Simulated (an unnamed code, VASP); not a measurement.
One calculation of BeSe, two programs

```
Be Se
1.0
     0.00000    2.55419    2.55419
     2.55419    0.00000    2.55419
     2.55419    2.55419    0.00000
Be Se
1 1
Direct
  0.00000 0.00000 0.00000
  0.25000 0.25000 0.25000
```

Alike in both runs: functional PBE; dispersion D3(BJ); k mesh 8 × 8 × 8; occupations gaussian, width 0.02 eV; no spin polarisation.

The unnamed code relaxed the structure, and its values are those at the end. VASP's run is a single point on that final structure, the one shown.

|  | VASP | unnamed code |
| --- | --- | --- |
| version | VASP 6.6.1 | unnamed code |
| potentials or method | VASP PAW PBE potentials, release 64 (Be, Se) | scalar-relativistic, plane waves, PAW |
| plane-wave cutoff (eV) | 520 | 420 |
| valence electrons in the cell | 8 | 18 |

The unnamed code gave:

| Quantity | Value |
| --- | --- |
| gap on the k mesh at the Fermi level (eV) | 2.59 |
| least direct gap on the mesh (eV) | 4.52 |
| pressure (GPa) | 0.0 |

**Question.** Estimate VASP's values.

**Answer.** gap on the k mesh at the Fermi level (eV): 2.57; least direct gap on the mesh (eV): 4.52; pressure (GPa): 0.2.

The two sets of potentials don't hold the same shells in valence.

A k mesh can miss the band edges. PBE gaps usually lie below the measured ones, often by a third to a half.

How long it took:

|  | unnamed code | VASP |
| --- | --- | --- |
| wall time | 4.9 s | not given |
| run on | 1 thread | 1 core |
| processor | Arm Neoverse V2 | Intel Xeon Platinum 8488C (Sapphire Rapids) |
| launch command | `dft run input.yaml --threads 1 --pin off --max-ram 2048MiB --backend cpu --events-out ev --progress --plain --runs-dir out` | `mpirun -np 1 vasp_std > vasp.out` |

Each run was timed once on a host shared with other jobs, which can slow it. The unnamed code's time covers its whole relaxation, of 4 steps. The unnamed code was a development build.
